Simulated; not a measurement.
The computed numbers are results of PBEsol, scalar-relativistic (no spin polarisation) in a plane-wave PAW code at 420 eV, 12×12×6 k-mesh, Gaussian smearing of 0.05 eV. The datasets are the program's generated set soft_2.

The calculation on X2O, where X is one element, gave:

```yaml
Space_group: P-3m1 (No. 164)
Conventional_cell: a = 3.084 Å, b = 3.084 Å, c = 4.982 Å, α = 90.00°, β = 90.00°, γ = 120.00°
Volume: 13.68 Å³/atom
Band_gap: zero (metallic)
Density_of_states_at_the_Fermi_level: 0.67 states/(eV·atom)
Formation_energy_from_the_elements_0_K_uncorrected: 0.01 eV/atom
Bulk_modulus_Birch–Murnaghan: 120 GPa
Pressure_derivative_B0′: 5.7
```

Sites: X on 2d, O on 1a.

Question: Which element is X?
A. Rh
B. In
C. Ag
D. Pd

Answer: C. X is Ag, so the compound is Ag2O.

The chain of runs began from a cell as deposited in COD, expanded in volume. Of that entry: the entry's cell lengths or inner coordinates differ somewhat from later room-temperature determinations. The relaxed cell keeps the space group but stands far from the database's in volume, proportions or bond lengths, so the results may not describe the measured structure. The database's entry of this formula in the relaxed cell's space group, P-3m1, has axes of 3.072 × 3.072 × 4.941 Å and 13.46 Å³/atom (1963), the relaxed one 3.084 × 3.084 × 4.982 Å and 13.68.

Wall time of the runs with 3 atoms in the input, where recorded: PBEsol fixed-volume relaxation (4 runs), 11 to 12 s each; PBEsol single point, 13 s. They ran on 4 threads of Arm Neoverse N1. Launch command: `dft run input.yaml --threads 4 --pin off --max-ram 4096MiB --backend cpu --events-out ev --progress --plain --runs-dir out`. This isn't a like-for-like benchmark. The hosts were shared, and the program was a development build.
